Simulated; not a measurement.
LaBi under changes of volume

One of the cells (35.368 Å³/atom); the others are scaled copies at fixed shape and fractional positions:

```
Bi La
1.0
     0.00000    3.28250    3.28250
     3.28250    0.00000    3.28250
     3.28250    3.28250    0.00000
Bi La
1 1
Cartesian
  3.2825 3.2825 3.2825
  0.0000 0.0000 0.0000
```

```yaml
Program: an electronic-structure code
Functional: r2SCAN
Potentials_or_basis: all-electron LAPW, scalar-relativistic
Cutoff: 164 eV (chosen from the basis error)
Basis_error_allowed: 0.001 eV/atom
k_mesh: 7 × 7 × 7
Occupations: fermi-dirac, width 0.05 eV
Spin: no spin polarisation
```

| volume (Å³/atom) | energy over the lowest point (meV/atom) | pressure (GPa) |
| --- | --- | --- |
| 33.246 | 71.47 | 6.7 |
| 33.954 | 45.24 | 5.2 |
| 34.661 | 25.54 | 3.8 |
| 35.368 | 11.78 | 2.5 |
| 36.076 | ? | ? |
| 36.783 | 0.00 | 0.3 |
| 37.490 | 1.00 | -0.7 |

Q: What does the run at 36.076 Å³/atom give?

A: Energy over the lowest point 3.44 meV/atom; pressure 1.3 GPa.

Worked out: A Birch-Murnaghan fit of order 3 (a polynomial in V^(-2/3)) to the other rows has its minimum at 36.97 Å³/atom with B0 = V·E''(V) = 52 GPa and B' = 3.9. It gives 3.43 meV/atom at 36.076 Å³/atom, against the run's 3.44, and -dE/dV = 1.3 GPa, against 1.3.

Energies are extrapolated to zero smearing.

Cost: 7 timed runs behind this (r2SCAN single point; inputs of 2 atoms) took 5.2 to 6.6 s of wall time each (median 5.2 s), on 2 threads of Arm Neoverse V2. Launch command: `dft run input.yaml --threads 2 --pin off --max-ram 6144MiB --backend cpu --events-out ev --progress --plain --runs-dir out`. The hosts were shared, so the times are rough. The program was a development build.
